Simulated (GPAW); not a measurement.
The system is HgTe (Coloradoite).

```xyz
2
Lattice="0.0000 3.2145 3.2145 3.2145 0.0000 3.2145 3.2145 3.2145 0.0000" Properties=species:S:1:pos:R:3 pbc="T T T"
Hg    0.0000    0.0000    0.0000
Te    4.8217    4.8217    4.8217
```

| Quantity | Value |
| --- | --- |
| Program | GPAW 26.7.0 |
| Task | relaxation of cell and atoms |
| Functional | PBEsol |
| Potentials or basis | PAW data sets generated in the run's folder for this functional |
| Cutoff | 600 eV |
| Basis | pw |
| k mesh | 7 × 7 × 7 |
| Occupations | fermi-dirac, width 0.05 eV |
| Spin | no spin polarisation |

At the start: pressure 1.7 GPa; volume 33.22 Å³/atom.

Task: Where does the relaxation end?

Result: Over 3 steps the energy falls by 6.7 meV/atom and the volume is 34.42 Å³/atom (+3.6 %); space group F-43m (No. 216, to 0.05 Å).

Step by step:
| step | energy change (eV) | largest force (eV/Å) | pressure (GPa) | volume (Å³) |
| --- | --- | --- | --- | --- |
| 1 | 0.0000 | 0.0000 | 1.74 | 66.43 |
| 2 | -0.0050 | 0.0000 | 1.35 | 66.95 |
| 3 | -0.0135 | 0.0000 | 0.07 | 68.85 |

Final structure:
```
Hg Te
1.0
     0.00000    3.25302    3.25302
     3.25302    0.00000    3.25302
     3.25302    3.25302    0.00000
Hg Te
1 1
Direct
  0.00000 0.00000 0.00000
  0.75000 0.75000 0.75000
```

Caveat: the real-space grid changes only in steps as the cell moves.

Time and hardware: the PBEsol cell relaxation behind this (2 atoms in its input) took 2.4 min on one thread of Intel Xeon at 2.5 GHz (Skylake/Cascade Lake). The host was shared, so the time is rough.
